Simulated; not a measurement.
Single points with HSE06, PAW, spin-restricted, at the geometries given.

**Question.** Rank them by pressure, from most stretched to most compressed.
A.
LaCu2Si2 (420 eV, 3×3×3 mesh on the cell that ran, as a rule the primitive one, fermi-dirac 0.1 eV)
Space group I4/mmm (No. 139). a = 4.150 Å, b = 4.150 Å, c = 10.271 Å, α = 90.00°, β = 90.00°, γ = 90.00°
| atom | site | symmetry | x | y | z |
| --- | --- | --- | --- | --- | --- |
| Si | 4e | 4mm | 0.5000 | 0.5000 | 0.8840 |
| La | 2a | 4/mmm | 0.0000 | 0.0000 | 0.0000 |
| Cu | 4d | -4m2 | 0.5000 | 0.0000 | 0.7500 |
B.
GaBi (420 eV, 3×3×3 mesh on the cell that ran, as a rule the primitive one, fermi-dirac 0.1 eV)
Space group Fm-3m (No. 225). a = 5.957 Å, b = 5.957 Å, c = 5.957 Å, α = 90.00°, β = 90.00°, γ = 90.00°
| atom | site | symmetry | x | y | z |
| --- | --- | --- | --- | --- | --- |
| Ga | 4a | m-3m | 0.0000 | 0.0000 | 0.0000 |
| Bi | 4b | m-3m | 0.5000 | 0.0000 | 0.0000 |
C.
Ba2NaReO6 (420 eV, 2×2×2 mesh on the cell that ran, as a rule the primitive one, fermi-dirac 0.022 eV)
Space group Fm-3m (No. 225). a = 8.311 Å, b = 8.311 Å, c = 8.311 Å, α = 90.00°, β = 90.00°, γ = 90.00°
| atom | site | symmetry | x | y | z |
| --- | --- | --- | --- | --- | --- |
| Na | 4b | m-3m | 0.5000 | 0.0000 | 0.0000 |
| Ba | 8c | -43m | 0.2500 | 0.7500 | 0.7500 |
| Re | 4a | m-3m | 0.0000 | 0.0000 | 0.0000 |
| O | 24e | 4m.m | 0.2240 | 0.0000 | 0.0000 |

**Answer.** A (-2.8 GPa), C (0.0 GPa), B (2.0 GPa).

Origins: LaCu2Si2, a known structure type with other elements, at an estimated volume; Ba2NaReO6, a database entry at a rescaled volume; GaBi, a known structure type with other elements, at an estimated volume. Caveats for one or more cells: the exchange threshold is loose for a stress; the SCF threshold is loose for a stress; hybrid functional on a coarse k mesh; hybrid pressures are less sure with W, Ta, Re, Os or Al on these datasets.

Run times: 3 timed runs behind this (inputs of 2 to 10 atoms) took 8.6 to 52 s of wall time each, on 2 threads of various Arm Neoverse and Intel Xeon processors. Launch command: `dft run input.yaml --threads 2 --pin off --max-ram 5120MiB --backend cpu --events-out ev --progress --plain --runs-dir out`. The hosts were shared, so the times are rough. The program was a development build.
